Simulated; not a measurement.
## MnAl: course of a relaxation

Method: DFT PBEsol, scalar-relativistic, plane waves, PAW. Settings: 420 eV cutoff, 14×14×14 k-mesh, Gaussian smearing of 0.10 eV, collinear spin.

What was changed in AlRu: Ru → Mn on all its sites, cell and atoms relaxed.

Command:

```bash
dft run input.yaml --threads 2 --pin off --max-ram 5120MiB --backend cpu --events-out ev --progress --plain --runs-dir out
```

Input:

```yaml
crystal:
  lattice:
    - [2.9236188869, 0.0, 0.0]
    - [0.0, 2.9236188869, 0.0]
    - [0.0, 0.0, 2.9236188869]
  atoms:
    - { symbol: Al, position: [0.0, 0.0, 0.0] }
    - { symbol: Mn, position: [0.5, 0.5, 0.5], spin: 1.88 }
basis:
  ecutwfc: 420
kpoints:
  mp_grid: { grid: [14, 14, 14] }
hamiltonian:
  xc: pbesol
scf:
  occupations: { method: gaussian, width: 0.1 }
output:
  forces: true
  stress: true
  eigenvalues: true
  populations: true
magnetization:
  spin_polarized: true
relax:
  adjacent_minimum: "off"
  f_tol: 0.01
  max_steps: 60
  cell: { stress_tol: 0.1 }
```

F is the free energy. Steps run on the plane waves of an earlier cell, but the last one, and at times one on the way, on a freshly chosen basis, so a repeated geometry can differ a little in energy.

Steps:

| step | F − F(1) (eV) | largest force component (eV/Å) | V (Å³/atom) | P (GPa) |
| --- | --- | --- | --- | --- |
| 1 | 0.0000 | 0.000 | 12.495 | -1.61 |
| 2 | -0.0012 | 0.000 | 12.406 | -0.44 |
| 3 | -0.0013 | 0.000 | 12.374 | 0.01 |
| 4 | -0.0012 | 0.000 | 12.374 | 0.00 |

Relaxed structure:

```
CELL_PARAMETERS angstrom
2.91413 0.00000 0.00000
0.00000 2.91413 0.00000
0.00000 0.00000 2.91413
ATOMIC_POSITIONS crystal
Al 0.00000 0.00000 0.00000
Mn 0.50000 0.50000 0.50000
```

The structure is cubic, space group Pm-3m (No. 221). Conventional cell: a = 2.914 Å, b = 2.914 Å, c = 2.914 Å, α = 90.00°, β = 90.00°, γ = 90.00°. Al (site symmetry m-3m) has 8 Mn at 2.52 Å as nearest neighbours. Mn (site symmetry m-3m) has 8 Al at 2.52 Å as nearest neighbours.

The run converged. Time: 6.1 s on 2 threads of Intel(R) Xeon(R) 6975P-C (Granite Rapids), with other jobs on the host, peak memory 0.43 GiB.